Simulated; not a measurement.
Runs of the program on CuO. The typed cell holds 4 atoms: a = 2.880 Å, b = 2.880 Å, c = 5.176 Å, α = 89.81°, β = 89.81°, γ = 89.22°. The cell comes from a database or a generator and needn't be the stable form of this composition.

```csv
task,level,potentials or basis,U,cell,k mesh,cutoff (eV),hubbard projectors,double counting,points for each segment of the path,gap on the mesh (eV),pressure (GPa),relaxed volume (Å³/atom),largest force (eV/Å)
phonons,PBEsol,built-in PAW,-,as given,8 × 8 × 5,420,-,-,-,none,-,-,-
single point,PBE,built-in PAW,-,as given,9 × 9 × 5,500,-,-,-,none,5.8,-,0.01
relaxation of cell and atoms,r2SCAN+D3(BJ),built-in PAW,-,relaxed,9 × 9 × 5,500,-,-,-,none,0.0,10.60,-
relaxation of cell and atoms,LDA+U,built-in PAW,Cu d U = 4.5 eV,relaxed,9 × 9 × 5,420,ortho-atomic (the default),fll (the default),-,none,0.0,(a),-
density of states,PBE,built-in PAW,-,as given,9 × 9 × 5,420,-,-,-,none,5.8,-,0.01
band structure,PBE,JTH PAW,-,as given,9 × 9 × 5,1380,-,-,14,none,6.1,-,0.01
```

Alike in all rows: no spin polarisation; smearing fermi-dirac 0.05 eV.

Q: Estimate the missing entries.

A: (a) 10.40.

Caveats: the run has no spin polarisation; semilocal functionals often make such compounds metallic where correlation or magnetic order opens a gap, which also shifts bond lengths (some runs); the PAW data sets come from PBE, with cores solved anew for the run's functional, which leaves a small shift of forces and pressure (some runs); the plane-wave basis is chosen anew once the cell has moved, so the energies of steps on either side of that aren't comparable (some runs); pairwise dispersion overbinds metals, which lowers pressure and volume (some runs); the dispersion damping was fitted for another functional or another form of the correction (some runs); U without spin polarisation on a metal has little footing (some runs).

A gap of «none» marks a metal or a gap under the smearing width.

Timing: 6 timed runs behind this took 6.2 to 82 s of wall time each (median 51 s), on 2 threads of Arm Neoverse V2. Of these: PBE single point (4 atoms), 6.2 s; PBE band structure (4 atoms), 40 s; LDA+U cell relaxation (4 atoms), 61 s; PBEsol phonon run, 80 s; r2SCAN+D3(BJ) cell relaxation (4 atoms), 82 s. Launch command: `dft run input.yaml --threads 2 --pin off --max-ram 5632MiB --backend cpu --events-out ev --progress --plain --runs-dir out`. Each time covers all that its run computed. The hosts were shared, and the program was a development build.
